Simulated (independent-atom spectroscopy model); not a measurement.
**Electron backscattering and penetration of NaAlSi**

Material: NaAlSi, density 2.055 g/cm³ (from a cell in the Crystallography Open Database). Monte Carlo simulation with 6000 electron tracks, free-atom Dirac elastic cross sections and the Joy-Luo stopping power; no straggling, secondaries or channelling.

Input settings:

```yaml
task: "sem"
elements: ["Na", "Al", "Si"]
counts: [1, 1, 1]
density: 2.055   # g/cm^3
beam_energy: [2, 7, 30]   # keV
tilt: 0   # deg
```

Beam tilt 0° from the normal.

```tsv
beam (keV)	backscatter coefficient	mean exit energy / beam energy	depth holding 99 % of tracks (nm)	median deposition depth (nm)	radius holding 90 % of exits (nm)
2	0.19	0.62	94	33	54
7	0.16	0.62	710	270	420
30	0.13	0.60	8700	3400	5500
```

Run: 1.1 s of CPU time on 1 thread of Intel(R) Xeon(R) Processor @ 2.60GHz (shared host), peak memory 0.87 GiB.
